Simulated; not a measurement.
# CuO (Cc): notebook

One crystal, CuO, is run at these levels: PBE+U; tasks: band structure.

All numbers are computed with an electronic-structure code; they aren't measurements. Logs are shortened: lines on timing, memory, paths and dates and some standing lists are left out, and cuts for length are marked.

## (1) Starting point

The structure is monoclinic, space group Cc (No. 9). The conventional cell has a = 4.689 Å, b = 3.427 Å, c = 5.132 Å, α = 90.00°, β = 99.65°, γ = 90.00°. Cu (site symmetry 1) is surrounded by 4 O at 1.91 to 2.02 Å. Around O (site symmetry 1) lie 4 Cu at 1.91 to 2.02 Å.

## (2) Band structure, PBE+U

File input.yaml:

```yaml
crystal:
  lattice:
    - [2.34464976, -1.71339982, 0.0]
    - [2.34464976, 1.71339982, 0.0]
    - [-0.86054991, 0.0, 5.05943948]
  atoms:
    - { symbol: Cu, position: [0.0032, 0.4968, 0.0] }
    - { symbol: Cu, position: [0.4968, 0.0032, 0.5] }
    - { symbol: O, position: [0.5714, 0.4056, 0.2537] }
    - { symbol: O, position: [0.4056, 0.5714, 0.7537] }
hamiltonian:
  xc: pbe
  pseudopotentials: { kind: paw }
  hubbard: { sites: [{ species: Cu, l: d, u_eff: 3.0 }] }
kpoints:
  mp_grid: { grid: [10, 10, 5] }
  band_path:
    path:
      - [[0.0, 0.0, 0.0], [-0.5, -0.5, 0.0], [-0.5249461988, -0.5249461988, 0.3256423996], [-0.5, -0.5, 0.5], [-0.6336779992, -0.3663220008, 0.5]]
      - [[-0.3663220008, 0.3663220008, 0.5], [0.0, 0.0, 0.5], [-0.4750538012, -0.4750538012, 0.6743576004]]
      - [[-0.5, -0.5, 0.0], [-0.612631459, -0.387368541, 0.0]]
      - [[-0.387368541, 0.387368541, 0.0], [0.0, 0.0, 0.0], [-0.5, 0.0, 0.0]]
      - [[-0.5, 0.0, 0.5], [0.0, 0.0, 0.0]]
    npoints: 14
scf:
  occupations: { method: fermi_dirac, width: 0.05 }
  n_extra_bands: 10
output:
  forces: true
  stress: true
  eigenvalues: true
  fatbands: false
```

Potentials or basis: built-in PAW.

The run is started by

```console
$ dft run input.yaml --threads 2 --pin off --max-ram 5632MiB --backend cpu --events-out ev --progress --plain --runs-dir out
```

Output:

```text
Warning: RAYON_NUM_THREADS=2 ignored (pool sized by the plan → 2); use --threads N
Cu: projections on atomic orbitals take those of the free atom [Ne] 3s2 3p6 3d10 4s1, of charge +0.00 (hamiltonian.pseudopotentials.projection_atoms); the dataset's partial waves leave at most 2.0e-6 of an orbital's norm unspanned inside its sphere
O: projections on atomic orbitals take those of the free atom [He] 2s2 2p4, of charge +0.00 (hamiltonian.pseudopotentials.projection_atoms); the dataset's partial waves leave at most 1.9e-8 of an orbital's norm unspanned inside its sphere
scf.n_extra_bands = 10 over 25 filled bands (N_el = 50.0): the run solves 35 bands
Engine: dft, aarch64-unknown-linux-gnu
Pseudopotentials: kind: paw
Pseudopotential: Cu, paw, valence charge 19, recommended cutoff 420 eV (normal), Cu.paw
Pseudopotential: O, paw, valence charge 6, recommended cutoff 420 eV (normal), O.paw
Functional definition: PBE
  parameter kappa = 0.804
  parameter beta = 0.06672455060314922
  exchange = pbe_x(kappa = kappa, mu = beta*pi^2/3)
  correlation = pbe_c(beta = beta)
Crystal: 4 atoms, lattice volume = 40.651 Å³
Basis set: ecut = 420 eV, 789 PW (Γ), exchange–correlation on 40×40×72 points (8 copies of the dense FFT grid, shifted against one another)
Bands: 35, of which v1, the nominal top of the filled ones, is band 25 counted from 1 (24 counted from 0)
Symmetry: 2 space group operations
Space group: Cc (ITA 9), of the structure as read, at distance tolerance 3.4e-5 Å
k-points: 141 of 500 (time reversal used)
Non-local potential: Cu, projectors of the file, l = 0: 3, l = 1: 2, l = 2: 3, l = 3: 1
Non-local potential: O, projectors of the file, l = 0: 2, l = 1: 2, l = 2: 1
PAW form: soft (Blöchl's): semilocal exchange-correlation on the pseudo side does not see the compensation charge
PAW one-centre angular grid: Cu, 590 points (default); XC on 64 Gauss nodes
PAW one-centre angular grid: O, 110 points (default); XC on 64 Gauss nodes
Initial density: superposition of atomic densities (chi_scale 0.1, normalization cell, long waves of neutral atoms under a Hubbard term (reshape's long-wave potential 0.00 eV rms, cloud 1.98 Å wide))
Initial wavefunctions: pseudopotential atomic-orbital guess
Functional: x = pbe(κ = 0.804, μ = 0.2195149727645171), c = pbe(β = 0.06672455060314922)
iter 1 solved again at ethr=2.05e-3 eV; its pass at ethr=3.10e-3 eV (dr2=1.03e0 eV) is discarded
SCF iter   1: F=—  HF=-14380.667720 eV  |F-HF|=—  |Δ(HF+E_count)|=         —  Δρ=6.78e-2  dr2=1.03e0  ethr=2.05e-3  ⟨swp⟩=1.4  Hψ=24399  notcnv=0
preconditioner: auto → Kerker (q_TF=auto, 2.824 Å⁻¹)  [metal: Δε(μ)=0.020 eV  Ē_g=16.639 eV  σ=0.050 eV  W_gap=0.10  n_scr=20 (ndim 8)  ℏωp=34.0 eV  f_vac=0.000  D(μ)=2.06/eV (n_scr^D=20)]
SCF iter   2: F=—  HF=-14380.862367 eV  |F-HF|=—  |Δ(HF+E_count)|=   1.95e-1  Δρ=6.04e-2  dr2=6.66e-1  ethr=2.05e-3  ⟨swp⟩=2.3  Hψ=8153  notcnv=0
SCF iter   3: F=—  HF=-14380.880178 eV  |F-HF|=—  |Δ(HF+E_count)|=   1.78e-2  Δρ=2.10e-2  dr2=4.44e-2  ethr=1.33e-3  ⟨swp⟩=2.0  Hψ=8601  notcnv=0  defer=458
SCF iter   4: F=—  HF=-14380.975488 eV  |F-HF|=—  |Δ(HF+E_count)|=   9.53e-2  Δρ=1.66e-2  dr2=5.72e-2  ethr=8.87e-5  ⟨swp⟩=2.0  Hψ=8104  notcnv=0  defer=458
SCF iter   5: F=—  HF=-14380.972367 eV  |F-HF|=—  |Δ(HF+E_count)|=   3.12e-3  Δρ=2.23e-3  dr2=1.54e-3  ethr=8.87e-5  ⟨swp⟩=2.0  Hψ=7936  notcnv=0  defer=458
SCF iter   6: F=—  HF=-14380.972996 eV  |F-HF|=—  |Δ(HF+E_count)|=   6.29e-4  Δρ=1.15e-3  dr2=2.32e-4  ethr=3.07e-6  ⟨swp⟩=2.0  Hψ=7099  notcnv=0  defer=458
SCF iter   7: F=—  HF=-14380.973233 eV  |F-HF|=—  |Δ(HF+E_count)|=   2.37e-4  Δρ=2.55e-4  dr2=2.12e-5  ethr=4.64e-7  ⟨swp⟩=2.0  Hψ=6552  notcnv=0  defer=458
SCF iter   8: F=—  HF=-14380.973249 eV  |F-HF|=—  |Δ(HF+E_count)|=   1.63e-5  Δρ=6.44e-5  dr2=1.90e-6  ethr=4.25e-8  ⟨swp⟩=2.3  Hψ=6779  notcnv=0  defer=458
SCF iter   9: F=-14380.973251 eV  HF=-14380.973251 eV  |F-HF|=8.73e-10  |Δ(HF+E_count)|=   1.29e-6  Δρ=1.51e-5  dr2=9.35e-8  ethr=2.00e-10  ⟨swp⟩=7.1  Hψ=24526  notcnv=0
SCF 1 converged in 9 iterations: F = -14380.973251 eV  dr2 = 9.35e-8
NSCF: frozen V_eff on 145 k-points
SCF converged after 9 iterations
Free energy (F): -14380.973251 eV
Harris-Foulkes:  -14380.973251 eV  (|F-HF|=8.73e-10)
Internal energy: -14380.955413 eV  (E = F + TS)
E sigma→0 (E₀):  -14380.964332 eV
Entropy (-TS):   -0.017838 eV (-4.459 meV/atom)
Fermi energy:    11.846446 eV
--- Per-component energies (eV) ---
  E_band       = -873.885850
  E_kinetic    = 944.081940
  E_local      = -9690.558030  (includes V_loc(G=0)·N_el)
  E_nonlocal   = 884.894601
  E_hartree    = 4204.530425
  E_xc         = -323.524838
  E_vxc        = -415.308089  (∫ρ·V_xc dr)
  E_hubbard    = 1.279413  (on-site DFT+U / exact-exchange correction)
  E_vhub       = -25.867258  (the Hubbard potential's part of the band-sum identity)
  E_paw        = -3644.827905  (= ΣΔE_a)
  E_vpaw       = -980.171280  (= ΣTr[D̂ρ^β])
  E_aug_tail   = 0.005459  (compensation charges beyond the density's cutoff)
  E_ewald      = -6756.836478
  E_smearing   = -0.017838  (= −TS)
  E_closure    = 0.000000  (closes the sum)
  Σ components = -14380.973251   (vs F -14380.973251, Δ=0.00e0)
--- Forces (eV/Å), atoms counted from 1 ---
  atom   1  Cu    -0.66511991     0.37025456     0.26311881
  atom   2  Cu    -0.66511991    -0.37025456     0.26311881
  atom   3  O      0.66510704     0.23347089    -0.26311338
  atom   4  O      0.66510704    -0.23347089    -0.26311338
  max |Σ_I F_I| component: 2.57e-5 eV/Å
--- Stress (GPa, compression-positive) ---
        7.141951       0.000000      -2.003807
        0.000000       7.320804       0.000000
       -2.003791       0.000000       6.584530
  P = ⅓ Tr σ = 7.0158 GPa (70.158 kbar)
--- Band table (eV; the first three rows and the last of 141) ---
  k-point 0: bands = ["-100.0683", "-100.0680", "-57.6035", "-57.6030", "-57.5903", "-57.5808", "-57.1661", "-57.1656", "-7.8784", "-6.5441", "3.6950", "6.1862", "6.4763", "7.7702", "7.9995", "8.0439", "8.2915", "8.6323", "8.8012", "8.8610", "9.0315", "9.0680", "9.4968", "9.6381", "12.0783", "12.8038", "13.7179", "18.1881", "20.2635", "25.5062", "27.8536", "28.5267", "28.9595", "29.2151", "30.2597"]
  k-point 1: bands = ["-100.0682", "-100.0679", "-57.6035", "-57.6030", "-57.5894", "-57.5817", "-57.1660", "-57.1656", "-7.7704", "-6.6968", "4.0570", "6.2843", "6.5205", "7.4132", "7.7828", "7.9166", "8.3319", "8.4148", "8.6600", "8.7297", "9.0748", "9.3316", "9.6111", "9.7121", "12.0491", "12.6578", "14.2733", "17.5915", "21.1293", "25.5467", "27.3214", "27.4122", "29.0303", "29.4493", "30.6810"]
  k-point 2: bands = ["-100.0680", "-100.0679", "-57.6033", "-57.6032", "-57.5871", "-57.5841", "-57.1659", "-57.1657", "-7.4720", "-7.0654", "5.0220", "6.2319", "6.5404", "6.7489", "7.4513", "7.4719", "8.3780", "8.4060", "8.5949", "8.6671", "8.9855", "9.1894", "9.9738", "10.0997", "12.0442", "12.3099", "15.4024", "16.5586", "22.8585", "24.8098", "26.3114", "26.7320", "29.2334", "29.5061", "30.6037"]
  k-point 140: bands = ["-100.0668", "-100.0665", "-57.6176", "-57.6166", "-57.5849", "-57.5832", "-57.1747", "-57.1738", "-6.5083", "-6.4255", "5.0035", "5.5895", "5.9793", "6.1898", "6.6893", "6.9356", "8.1498", "8.4350", "8.7676", "8.7842", "9.5146", "9.6756", "9.9787", "10.2484", "11.1099", "11.8256", "16.8492", "18.0100", "20.8324", "21.4803", "24.9062", "25.0289", "27.8259", "27.9920", "28.2575"]
Occupation matrices written to <dir>
```

occupation_matrices:

```text
# The occupation matrices of the corrected shells as a run of the program 0.0.0 ended. An entry of
# hamiltonian.hubbard.sites starts from them by `starting_ns: <path of this file>`, where that key's refused
# combinations let it.
# Free energy -14380.973251 eV.
# projection_atom_Cu: [Ne] 3s2 3p6 3d10 4s1
# projection_atom_O: [He] 2s2 2p4
[... 25 lines left out ...]
  site1_d:
    matrix:
      - [0.9938476879696598, 0.0007480019357501916, 0.0030173884424491257, -0.0009179341058927258, -0.006485601795911547]
      - [0.0007480019357501916, 0.865014791390532, -0.09449577707283151, -0.04184488927356993, 0.00874651954571881]
      - [0.0030173884424491257, -0.09449577707283151, 0.9220577706088194, -0.029288654807025246, 0.01518315387194017]
      - [-0.0009179341058927258, -0.04184488927356993, -0.029288654807025246, 0.9793338602811196, 0.00023549015518112257]
      - [-0.006485601795911547, 0.00874651954571881, 0.01518315387194017, 0.00023549015518112257, 0.977444919500373]
```

It took 20 s on 2 threads of Arm Neoverse V1, shared host; peak memory 0.48 GiB.

What came out:

```yaml
Free_energy: -14380.9733 eV
Pressure: 7.0 GPa
Largest_force: 0.805 eV/Å
Band_gap_on_the_k_mesh: none (metal or under the smearing width)
```

Forces on the atoms (eV/Å):
```
Cu  -0.665  0.370  0.263
Cu  -0.665 -0.370  0.263
O    0.665  0.233 -0.263
O    0.665 -0.233 -0.263
```

Stress tensor (GPa, compression positive):
```
 7.14  0.00 -2.00
 0.00  7.32  0.00
-2.00  0.00  6.58
```

Levels at the corners of the path, in eV from the Fermi level:
```csv
point,band 22,band 23,band 24,band 25,band 26,band 27,band 28,band 29
Γ,-2.78,-2.35,-2.21,0.23,0.96,1.87,6.34,8.42
Y,-2.90,-1.89,-1.76,-0.88,1.12,3.70,7.40,8.87
F,-2.33,-1.89,-1.64,-0.77,0.22,4.59,6.49,9.05
L,-2.20,-1.73,-1.73,-0.42,-0.42,5.57,5.57,9.32
I,-2.34,-1.98,-1.98,-0.31,-0.31,6.18,6.18,9.40
I1,-2.34,-1.98,-1.98,-0.31,-0.31,6.18,6.18,9.40
Z,-2.78,-1.74,-1.74,0.30,0.30,4.15,4.15,12.00
F1,-2.33,-1.89,-1.64,-0.77,0.22,4.59,6.49,9.05
Y,-2.90,-1.89,-1.76,-0.88,1.12,3.70,7.40,8.87
X1,-2.61,-1.86,-1.72,-1.45,0.95,5.18,7.54,8.04
X,-2.61,-1.86,-1.72,-1.45,0.95,5.18,7.54,8.04
Γ,-2.78,-2.35,-2.21,0.23,0.96,1.87,6.34,8.42
N,-2.14,-1.95,-1.72,0.01,0.34,5.23,6.61,7.20
M,-2.78,-2.29,-2.16,-0.16,0.76,5.43,6.82,8.39
Γ,-2.78,-2.35,-2.21,0.23,0.96,1.87,6.34,8.42
```

Eigenvalues of the final occupation matrices:
```
  site  spin  trace               eigenvalues
site 1     1   4.74  0.78 0.97 0.99 0.99 1.00
site 2     1   4.74  0.78 0.97 0.99 0.99 1.00
```

Caveat: the pressure holds a Pulay correction of +0.7 GPa for the finite cutoff; the run has no spin polarisation; U without spin polarisation on a metal has little footing.

## (3) Band structure, PBE+U

Changes to input.yaml since step 2:

```diff
@@ -13,3 +13,3 @@
   pseudopotentials: { kind: paw }
-  hubbard: { sites: [{ species: Cu, l: d, u_eff: 3.0 }] }
+  hubbard: { sites: [{ species: Cu, l: d, u_eff: 4.0 }] }
 kpoints:
@@ -31,2 +31,6 @@
   eigenvalues: true
-  fatbands: false
+  fatbands: true
+  write_density: true
+  write_potential: true
+  elf: true
+  volumetric_format: npy
```

Potentials or basis: built-in PAW.

The run is started by

```console
$ dft run input.yaml --threads 2 --pin off --max-ram 5632MiB --backend cpu --events-out ev --progress --plain --runs-dir out
```

Wall time 24 s (2 threads of Arm Neoverse V1, shared host); peak memory 0.56 GiB.

The run converged. Its results:

- Free energy: -14380.5536 eV
- Pressure: 7.5 GPa
- Largest force: 0.820 eV/Å
- Band gap on the k mesh: none (metal or under the smearing width)

Forces in eV/Å, atoms in the order of the input:
```
Cu  -0.676  0.378  0.269
Cu  -0.676 -0.378  0.269
O    0.676  0.209 -0.269
O    0.676 -0.209 -0.269
```

Stress tensor (GPa, compression positive):
```
 7.79  0.00 -2.09
 0.00  7.62  0.00
-2.09  0.00  7.23
```

Levels at the corners of the path, in eV from the Fermi level:
| point | band 21 | band 22 | band 23 | band 24 | band 25 | band 26 | band 27 | band 28 | band 29 | band 30 |
| --- | --- | --- | --- | --- | --- | --- | --- | --- | --- | --- |
| Γ | -2.78 | -2.72 | -2.36 | -2.29 | 0.24 | 0.97 | 1.95 | 6.46 | 8.52 | 13.78 |
| Y | -3.26 | -3.17 | -1.97 | -1.93 | -0.94 | 1.14 | 3.82 | 7.53 | 9.00 | 10.36 |
| F | -2.67 | -2.42 | -2.06 | -1.73 | -0.80 | 0.22 | 4.72 | 6.62 | 9.18 | 9.90 |
| L | -2.36 | -2.36 | -1.83 | -1.83 | -0.43 | -0.43 | 5.69 | 5.69 | 9.44 | 9.44 |
| I | -2.50 | -2.50 | -2.11 | -2.11 | -0.32 | -0.32 | 6.30 | 6.30 | 9.52 | 9.52 |
| I1 | -2.50 | -2.50 | -2.11 | -2.11 | -0.32 | -0.32 | 6.30 | 6.30 | 9.52 | 9.52 |
| Z | -2.91 | -2.91 | -1.78 | -1.78 | 0.31 | 0.31 | 4.23 | 4.23 | 12.12 | 12.12 |
| F1 | -2.67 | -2.42 | -2.06 | -1.73 | -0.80 | 0.22 | 4.72 | 6.62 | 9.18 | 9.90 |
| Y | -3.26 | -3.17 | -1.97 | -1.93 | -0.94 | 1.14 | 3.82 | 7.53 | 9.00 | 10.36 |
| X1 | -3.04 | -2.77 | -2.01 | -1.81 | -1.49 | 0.97 | 5.29 | 7.67 | 8.17 | 10.22 |
| X | -3.04 | -2.77 | -2.01 | -1.81 | -1.49 | 0.97 | 5.29 | 7.67 | 8.17 | 10.22 |
| Γ | -2.78 | -2.72 | -2.36 | -2.29 | 0.24 | 0.97 | 1.95 | 6.46 | 8.52 | 13.78 |
| N | -2.98 | -2.31 | -2.10 | -1.77 | 0.02 | 0.35 | 5.35 | 6.73 | 7.31 | 11.50 |
| M | -3.26 | -2.72 | -2.48 | -2.33 | -0.18 | 0.77 | 5.54 | 6.93 | 8.50 | 8.94 |
| Γ | -2.78 | -2.72 | -2.36 | -2.29 | 0.24 | 0.97 | 1.95 | 6.46 | 8.52 | 13.78 |

Eigenvalues of the final occupation matrices:
| site | spin | trace | eigenvalues |
| --- | --- | --- | --- |
| site 1 | 1 | 4.75 | 0.79 0.97 0.99 1.00 1.00 |
| site 2 | 1 | 4.75 | 0.79 0.97 0.99 1.00 1.00 |

Caveat: the pressure holds a Pulay correction of +0.7 GPa for the finite cutoff; the run has no spin polarisation; U without spin polarisation on a metal has little footing.

## (4) Band structure, PBE+U

Changes to input.yaml since step 3:

```diff
@@ -13,3 +13,3 @@
   pseudopotentials: { kind: paw }
-  hubbard: { sites: [{ species: Cu, l: d, u_eff: 4.0 }] }
+  hubbard: { sites: [{ species: Cu, l: d, u_eff: 5.0 }] }
 kpoints:
@@ -31,6 +31,2 @@
   eigenvalues: true
-  fatbands: true
-  write_density: true
-  write_potential: true
-  elf: true
-  volumetric_format: npy
+  fatbands: false
```

The run is started by

```console
$ dft run input.yaml --threads 2 --pin off --max-ram 5632MiB --backend cpu --events-out ev --progress --plain --runs-dir out
```

Run time: 19 s. Hardware: 2 threads of Arm Neoverse V1, shared host; peak memory 0.48 GiB.

It converged, with:

* Free energy: -14380.1476 eV
* Pressure: 8.1 GPa
* Largest force: 0.833 eV/Å
* Band gap on the k mesh: none (metal or under the smearing width)

Forces on the atoms (eV/Å):
```
Cu  -0.687  0.385  0.274
Cu  -0.687 -0.385  0.274
O    0.687  0.183 -0.274
O    0.687 -0.183 -0.274
```

Stress tensor (GPa, compression positive):
```
 8.49  0.00 -2.18
 0.00  7.97  0.00
-2.18  0.00  7.93
```

Levels at the corners of the path, in eV from the Fermi level:
```tsv
point	band 21	band 22	band 23	band 24	band 25	band 26	band 27	band 28	band 29	band 30
Γ	-2.77	-2.65	-2.47	-2.22	0.25	0.98	2.03	6.57	8.63	13.91
Y	-3.44	-3.42	-2.08	-2.05	-0.99	1.15	3.94	7.66	9.13	10.46
F	-2.85	-2.49	-2.21	-1.81	-0.83	0.23	4.84	6.74	9.32	10.02
L	-2.52	-2.52	-1.91	-1.91	-0.44	-0.44	5.82	5.82	9.56	9.56
I	-2.64	-2.64	-2.22	-2.22	-0.34	-0.34	6.42	6.42	9.64	9.64
I1	-2.64	-2.64	-2.22	-2.22	-0.34	-0.34	6.42	6.42	9.64	9.64
Z	-3.02	-3.02	-1.79	-1.79	0.32	0.32	4.33	4.33	12.24	12.24
F1	-2.85	-2.49	-2.21	-1.81	-0.83	0.23	4.84	6.74	9.32	10.02
Y	-3.44	-3.42	-2.08	-2.05	-0.99	1.15	3.94	7.66	9.13	10.46
X1	-3.24	-2.90	-2.16	-1.89	-1.54	0.98	5.40	7.80	8.30	10.33
X	-3.24	-2.90	-2.16	-1.89	-1.54	0.98	5.40	7.80	8.30	10.33
Γ	-2.77	-2.65	-2.47	-2.22	0.25	0.98	2.03	6.57	8.63	13.91
N	-3.19	-2.46	-2.23	-1.79	0.03	0.36	5.48	6.85	7.41	11.62
M	-3.53	-2.68	-2.64	-2.48	-0.20	0.78	5.66	7.04	8.61	9.06
Γ	-2.77	-2.65	-2.47	-2.22	0.25	0.98	2.03	6.57	8.63	13.91
```

Eigenvalues of the final occupation matrices:
```
  site  spin  trace               eigenvalues
site 1     1   4.76  0.79 0.98 0.99 1.00 1.00
site 2     1   4.76  0.79 0.98 0.99 1.00 1.00
```

Caveat: the pressure holds a Pulay correction of +0.7 GPa for the finite cutoff; the run has no spin polarisation; U without spin polarisation on a metal has little footing.

## (5) Summary

```tsv
U	gap on the mesh (eV)	pressure (GPa)	largest force (eV/Å)
Cu d U = 3 eV	none	7.0	0.81
Cu d U = 4 eV	none	7.5	0.82
Cu d U = 5 eV	none	8.1	0.83
```

Alike in all rows: task band structure; level PBE+U; potentials or basis built-in PAW; no spin polarisation; cell as given; k mesh 10 × 10 × 5; cutoff (eV) 420; smearing fermi-dirac 0.05 eV.

Every run on the cell as given and a fine mesh finds a metal.

Caveats: the run has no spin polarisation; U without spin polarisation on a metal has little footing.

Total energies depend on the potentials used, so only differences within one code and one set of settings carry meaning.
